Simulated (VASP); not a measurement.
# Settings for MgTe: self-consistent run

MgTe, F-43m (no. 216), 2 atoms in the cell. R2SCAN; PAW potentials Te, Mg (PBE set). VASP 6.6.1.

Wanted: levels at the zone centre within 0.01 eV.

What the run is for: levels.

Caution: the series after EDIFF ran at its loose choice, so their scatter is partly unfinished convergence.

Levels at the zone centre: counted from the valence top at that point.

POSCAR:
```
MgTe
1.0
    0.0000000000      3.2319988239      3.2319988239
    3.2319988239      0.0000000000      3.2319988239
    3.2319988239      3.2319988239      0.0000000000
Te Mg
1 1
Direct
    0.2500000000      0.2500000000      0.2500000000
    0.0000000000      0.0000000000      0.0000000000
```

The series start from Plane-wave cutoff (eV): 260; k-point mesh: 6 × 6 × 6; Precision mode (PREC): Accurate; Electronic threshold (eV): 1e-6; Bands in all (NBANDS): 14; Aspherical gradient terms in the spheres (LASPH): yes; Electronic algorithm: ALGO=Normal; Support grid and gradient cutoff: ADDGRID=False GGA_COMPAT=False; Kinetic-energy density mixed (LMIXTAU): LMIXTAU=True. Each series keeps the choices made before it, and each single choice may use up half of a tolerance.

## Plane-wave cutoff (eV)

| Plane-wave cutoff (eV) | Levels at the zone centre, largest deviation (eV) | SCF iterations | Time (s) |
|---|---|---|---|
| 160 | 0.002 | 21 | 19 |
| 200 | 0.000 | 21 | 26 |
| 230 | 0.001 | 21 | 25 |
| 260 | 0.001 | 21 | 27 |
| 300 | 0.000 | 21 | 37 |
| 350 | 0.000 | 21 | 38 |
| 420 | 0.000 | 19 | 41 |
| 520 | 0.000 | 17 | 61 |
| 600 (reference) | 0.000 | 18 | 84 |

Chosen: 160, the loosest value from which every tighter one stays within half of the tolerance.

## k-point mesh

| k-point mesh | Levels at the zone centre, largest deviation (eV) | SCF iterations | Time (s) |
|---|---|---|---|
| 2 × 2 × 2 | 0.075 | 21 | 11 |
| 3 × 3 × 3 | 0.018 | 17 | 9.5 |
| 4 × 4 × 4 | 0.005 | 23 | 15 |
| 5 × 5 × 5 | 0.001 | 21 | 15 |
| 6 × 6 × 6 | 0.000 | 21 | 19 |
| 8 × 8 × 8 | 0.000 | 21 | 27 |
| 9 × 9 × 9 | 0.000 | 21 | 32 |
| 12 × 12 × 12 (reference) | 0.000 | 21 | 55 |

Chosen: 4 × 4 × 4.

## Precision mode (PREC)

| Precision mode (PREC) | Levels at the zone centre, largest deviation (eV) | SCF iterations | Time (s) |
|---|---|---|---|
| SingleN | 0.051 | 27 | 13 |
| Normal | 0.001 | 20 | 10 |
| Accurate (reference) | 0.000 | 23 | 15 |

Chosen: Normal.

## Electronic threshold (eV)

| Electronic threshold (eV) | Levels at the zone centre, largest deviation (eV) | SCF iterations | Time (s) |
|---|---|---|---|
| 0.001 | 0.008 | 11 | 5.5 |
| 0.0001 | 0.000 | 17 | 8.5 |
| 1e-5 | 0.000 | 17 | 8.4 |
| 1e-6 | 0.000 | 20 | 10 |
| 1e-7 (reference) | 0.000 | 25 | 12 |

Chosen: 0.0001.

## Bands in all (NBANDS)

| Bands in all (NBANDS) | Levels at the zone centre, largest deviation (eV) | SCF iterations | Time (s) |
|---|---|---|---|
| 5 | 0.002 | 13 | 5.6 |
| 6 | 0.001 | 13 | 5.7 |
| 8 | 0.001 | 15 | 6.8 |
| 10 | 0.000 | 16 | 8.1 |
| 14 | 0.000 | 17 | 8.5 |
| 24 (reference) | 0.000 | 16 | 11 |

Chosen: 5.

## Aspherical gradient terms in the spheres (LASPH)

| Aspherical gradient terms in the spheres (LASPH) | Levels at the zone centre, largest deviation (eV) | SCF iterations | Time (s) |
|---|---|---|---|
| yes | 0.000 | 13 | 5.6 |
| no | 0.001 | 13 | 1.6 |

Chosen: yes; no would be accurate enough too and is faster here.

## Electronic algorithm

| Electronic algorithm | Levels at the zone centre, largest deviation (eV) | SCF iterations | Time (s) |
|---|---|---|---|
| ALGO=Normal | 0.000 | 13 | 5.6 |
| ALGO=Fast | 0.005 | 14 | 6.8 |
| ALGO=VeryFast | 0.003 | 24 | 9.7 |
| ALGO=All ISEARCH=1 | 0.002 | 11 | 8.6 |
| ALGO=All ISEARCH=0 | 0.002 | 11 | 8.6 |
| ALGO=Damped TIME=0.4 | 0.000 | 14 | 7.3 |
| ALGO=Damped TIME=0.1 | 0.004 | 23 | 12 |

Chosen: ALGO=Normal; no other choice that stays within half of the tolerance saves 30 % of the time.

## Support grid and gradient cutoff

| Support grid and gradient cutoff | Levels at the zone centre, largest deviation (eV) | SCF iterations | Time (s) |
|---|---|---|---|
| ADDGRID=False GGA_COMPAT=False | 0.000 | 13 | 5.6 |
| ADDGRID=True GGA_COMPAT=False | 0.000 | 13 | 6.6 |
| ADDGRID=False GGA_COMPAT=True | 0.000 | 13 | 6.5 |

Chosen: ADDGRID=False GGA_COMPAT=False.

## Kinetic-energy density mixed (LMIXTAU)

| Kinetic-energy density mixed (LMIXTAU) | Levels at the zone centre, largest deviation (eV) | SCF iterations | Time (s) |
|---|---|---|---|
| LMIXTAU=True | 0.000 | 13 | 5.6 |
| LMIXTAU=False | 0.004 | 10 | 4.9 |

Chosen: LMIXTAU=True.

## All choices together

| Input | Levels at the zone centre, largest deviation (eV) | Time (s) |
|---|---|---|
| the program's defaults (naive) | 0.004 | 1.7 |
| chosen settings | 0.004 | 5.6 |
| reference settings throughout | 0.000 | 630 |

The tolerance is met.

Values of the reference run: Levels at the zone centre: 0, 0, 3.093 eV from the valence top at Gamma.

## The input

INCAR:
```
ADDGRID = False ; ALGO = Normal
EDIFF = 1E-4 ; EFERMI = MIDGAP
ENCUT = 160 ; GGA_COMPAT = False
ISIF = 2 ; ISMEAR = 0
LASPH = True ; LCHARG = False
LMIXTAU = True ; LREAL = False
LWAVE = False ; METAGGA = R2SCAN
NBANDS = 5 ; NELM = 120
PREC = Normal ; SIGMA = 0.03
```

KPOINTS:
```
Automatic mesh
0
Gamma
  4 4 4
  0 0 0
```

Commands:
```
cat potpaw_PBE.64/Te/POTCAR potpaw_PBE.64/Mg/POTCAR > POTCAR
mpirun -np 1 vasp_std > vasp.out
```

The naive input happens to agree within the tolerance here, in 1.7 s.

The chosen input took VASP 6.6.1 5.6 s on 1 core (AMD EPYC 9R45 (Zen 5)), a shared host.

## An input that fails: mixing far too strong

The electronic loop stops at its limit of 60 steps.

Changes against the starting input:
```
- NELM = 120
+ NELM = 60
+ IMIX = 1
+ AMIX = 1.5
+ BMIX = 0.0001
```
